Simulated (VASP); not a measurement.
A calculation with VASP 6.6.1 of Be3N2 (native input, structure from a POSCAR):

The input INCAR:

```
SYSTEM = Be3N2
ALGO = Fast ; EDIFF = 1E-6
ENCUT = 520 ; ISIF = 2
ISMEAR = 0 ; LASPH = .True.
LCHARG = .False. ; LREAL = .False.
LWAVE = .False. ; NELM = 60
PREC = Accurate ; SIGMA = 0.05
```

File KPOINTS:

```
k-points
0
Gamma
  11 11 6
  0 0 0
```

The input POSCAR:

```
Be3N2
2.8178
    0.999992090993      0.000000000000      0.000000000000
   -0.499996045496      0.866018554404      0.000000000000
    0.000000000000      0.000000000000      1.656264461637
N Be
2 3
Direct
    0.6666666667      0.3333333333      0.2529420000
    0.3333333333      0.6666666667      0.7470580000
    0.3333333333      0.6666666667      0.3503670000
    0.6666666667      0.3333333333      0.6496330000
    0.0000000000      0.0000000000      0.0000000000
```

Potentials or basis: VASP PAW LDA potentials, release 54 (N, Be).

The run is started by

```sh
$ cat potpaw_LDA.54/N/POTCAR potpaw_LDA.54/Be/POTCAR > POTCAR
$ mpirun -np 1 vasp_std > vasp.out
```

The cell comes from a database or a generator and needn't be the stable form of this composition.

Task: Write the same calculation in another form: ASE script, structure from a POSCAR.

Result: As run:

run.py

```python
from ase.calculators.vasp import Vasp
from ase.dft.bandgap import bandgap
from ase.io import read

atoms = read('POSCAR')
calc = Vasp(
    directory='calc',
    xc='lda',
    pp='LDA',
    setups='recommended',
    pp_version='54',
    prec='Accurate',
    encut=520,
    ediff=1e-06,
    ismear=0,
    sigma=0.05,
    lreal=False,
    lasph=True,
    nelm=100,
    algo='Normal',
    isif=2,
    lwave=False,
    lcharg=True,
    lelf=True,
    lvhar=True,
    kpts=[11, 11, 6],
    gamma=True,
)
atoms.calc = calc

print('energy (eV):', atoms.get_potential_energy())
print('free energy (eV):', atoms.get_potential_energy(force_consistent=True))
print('forces (eV/A):')
print(atoms.get_forces())
print('stress (eV/A^3, Voigt):', atoms.get_stress())
print('Fermi level (eV):', calc.get_fermi_level())
gap, top, bottom = bandgap(calc)
print('band gap (eV):', gap, 'from (spin, k, band)', top, 'to', bottom)
```

POSCAR

```
Be3N2
1.0
    2.8177777140      0.0000000000      0.0000000000
   -1.4088888570      2.4402670826      0.0000000000
    0.0000000000      0.0000000000      4.6670220000
N Be
2 3
Direct
    0.6666666667      0.3333333333      0.2529420000
    0.3333333333      0.6666666667      0.7470580000
    0.3333333333      0.6666666667      0.3503670000
    0.6666666667      0.3333333333      0.6496330000
    0.0000000000      0.0000000000      0.0000000000
```

Potentials or basis: VASP PAW LDA potentials, release 54 (N, Be).

Command:

```sh
$ python run.py
```

Both were run:

|  | native input, structure from a POSCAR | ASE script, structure from a POSCAR |
| --- | --- | --- |
| Pressure | -9.5 GPa | -9.5 GPa |
| Largest force | 0.097 eV/Å | 0.098 eV/Å |
| Band gap on the k mesh | 4.23 eV, indirect (least direct gap 5.97 eV) | 4.23 eV, indirect (least direct gap 5.97 eV) |

Keys that steer only the numerical path or the files written may differ.

Caveat: an odd mesh through Γ misses points on the zone boundary, where band edges often lie.

Run times: of two timed runs behind this (LDA single point; inputs of 5 atoms), the shorter took 18 s of wall time and the longer 20 s, on one MPI rank of Intel Xeon Platinum 8488C (Sapphire Rapids). The hosts were shared, so the times are rough.
